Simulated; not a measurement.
# NaCrO2 under changes of volume

One of the cells (10.175 Å³/atom); the others are scaled copies at fixed shape and fractional positions:

```
CELL_PARAMETERS angstrom
1.49540 0.86337 5.25411
-1.49540 0.86337 5.25411
0.00000 -1.72674 5.25411
ATOMIC_POSITIONS crystal
Cr 0.00000 0.00000 0.00000
Na 0.50000 0.50000 0.50000
O 0.73280 0.73280 0.73280
O 0.26720 0.26720 0.26720
```

The cell is a database's computed one.

* Program: an electronic-structure code
* Functional: LDA
* Potentials or basis: built-in PAW
* Cutoff: 420 eV (not typed: the program's choice for these potentials)
* k mesh: 10 × 10 × 10
* Occupations: fermi-dirac, width 0.05 eV
* Spin: collinear spin, ferromagnetic start
* Starting moments: [3.0, 0.0, 0.0, 0.0] μB

```csv
volume (Å³/atom),energy over the lowest point (meV/atom),pressure (GPa),gap on the mesh (eV),largest force (eV/Å)
9.565,0.35,2.3,0.66,0.012
9.768,0.00,-1.7,0.73,0.203
9.972,4.48,-5.3,0.80,0.378
10.175,13.24,-8.4,0.86,0.539
10.379,25.79,-11.3,0.92,0.686
10.582,41.74,-13.8,0.98,0.822
10.786,?,?,?,?
```

**Question.** What does the run at 10.786 Å³/atom give?

**Answer.** Energy over the lowest point 60.72 meV/atom; pressure -16.0 GPa; gap on the mesh 1.04 eV; largest force 0.946 eV/Å.

Worked out: A Birch-Murnaghan fit of order 3 (a polynomial in V^(-2/3)) to the other rows has its minimum at 9.68 Å³/atom with B0 = V·E''(V) = 189 GPa and B' = 4.5 at fixed shape and positions, which overstates the stiffness. It gives 60.76 meV/atom at 10.786 Å³/atom, against the run's 60.72, and -dE/dV = -16.0 GPa, against -16.0. A straight line through the other rows of the gap, of slope 3.15 eV per unit of ln V, extrapolates to 1.04 eV, against the run's 1.04.

Energies are extrapolated to zero smearing.

Caveats: a cell with one magnetic atom can't hold antiferromagnetic order, which such compounds often take; the PAW data sets come from PBE, with cores solved anew for the run's functional, which leaves a small shift of forces and pressure.

A mesh can miss the band edges.

Run times: 7 timed runs behind this (LDA single point; inputs of 4 atoms) needed 7.7 to 9.5 s of wall time each (median 8.8 s), on 2 threads of Intel Xeon at 2.7 GHz. Launch command: `dft run input.yaml --threads 2 --pin off --max-ram 5632MiB --backend cpu --events-out ev --progress --plain --runs-dir out`. The hosts were shared with other jobs. The program was a development build.
